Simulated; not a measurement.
All cells below were computed with PBE (plane-wave PAW, no spin polarisation, atoms fixed as given).

Question: Rank them by pressure, from most stretched to most compressed.
A.
ScSiAu (420 eV, 9×9×5 mesh on the cell that ran, as a rule the primitive one, fermi-dirac 0.1 eV)
```
Sc Au Si
1.0
     4.20779    0.00000    0.00000
    -2.10390    3.64405    0.00000
     0.00000    0.00000    6.79620
Sc Au Si
2 2 2
Direct
  0.00000 0.00000 0.50000
  0.00000 0.00000 0.00000
  0.66670 0.33330 0.21580
  0.66660 0.33330 0.78420
  0.33330 0.66670 0.29700
  0.33340 0.66670 0.70300
```
B.
Mo3Os (420 eV, 7×7×7 mesh on the cell that ran, as a rule the primitive one, fermi-dirac 0.1 eV)
```
Mo Os
1.0
     4.94008    0.00000    0.00000
     0.00000    4.94008    0.00000
     0.00000    0.00000    4.94008
Mo Os
6 2
Direct
  0.25000 0.00000 0.50000
  0.50000 0.75000 0.00000
  0.75000 0.00000 0.50000
  0.50000 0.25000 0.00000
  0.00000 0.50000 0.75000
  0.00000 0.50000 0.25000
  0.00000 0.00000 0.00000
  0.50000 0.50000 0.50000
```
C.
YAs (420 eV, 10×10×10 mesh on the cell that ran, as a rule the primitive one, fermi-dirac 0.1 eV)
```
Y As
1.0
     0.00000    2.92414    2.92414
     2.92414    0.00000    2.92414
     2.92414    2.92414    0.00000
Y As
1 1
Direct
  0.00000 0.00000 0.00000
  0.50000 0.50000 0.50000
```

Answer: C (-0.9 GPa), A (4.1 GPa), B (9.4 GPa).

Origins: ScSiAu, a database entry at a rescaled volume; Mo3Os, a database entry at a rescaled volume; YAs, a database entry at a rescaled volume.

Cost: 3 timed runs behind this (inputs of 2 to 8 atoms) took 12 to 81 s of wall time each, on one thread (processor not recorded). The program was a development build.
